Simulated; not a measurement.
BaCoSO, 8 atoms in the cell. Symmetry: Cmcm, No. 63, orthorhombic system. The conventional cell has a = 4.035 Å, b = 12.914 Å, c = 6.180 Å, α = 90.00°, β = 90.00°, γ = 90.00°. Around Ba (site symmetry m2m) lie 4 O at 2.93 Å and 4 S at 3.24 to 3.25 Å and 2 Co at 3.36 Å. Co (site symmetry m2m) has 2 O at 1.97 Å as nearest neighbours. Around S (site symmetry m2m) lie 2 Co at 2.37 Å. O (site symmetry 2/m) is surrounded by 2 Co at 1.97 Å. The cell is a database's computed one.

| Item | Value |
| --- | --- |
| Program | unnamed code |
| Task | projected density of states |
| Functional | PBEsol |
| Potentials or basis | built-in PAW |
| Cutoff | 420 eV (not typed: the program's choice for these potentials) |
| k mesh | 7 × 7 × 5 |
| Occupations | fermi-dirac, width 0.05 eV |
| Spin | collinear spin, ferromagnetic start |
| Starting moments | [0.0, 0.0, 2.0, 2.0, 0.0, 0.0, 0.0, 0.0] μB |
| Hubbard terms | Co d U = 6 eV |
| Hubbard projectors | ortho-atomic (the default) |
| Double counting | fll (the default) |

Potentials or basis: built-in PAW.

Launch:

```sh
$ dft run input.yaml --threads 4 --pin off --max-ram 11264MiB --backend cpu --events-out ev --progress --plain --runs-dir out
```

Hardware: 4 threads of AMD EPYC 9R45 96-Core Processor (Zen 5), on a shared host.

**Question.** How long does it take, and how much memory?

**Answer.** It took 43 s on 4 threads of AMD EPYC 9R45 96-Core Processor (Zen 5), on a shared host, peak memory 2.6 GiB. Counts: scf iterations 25, plane waves 3155, k points 48, bands 59.
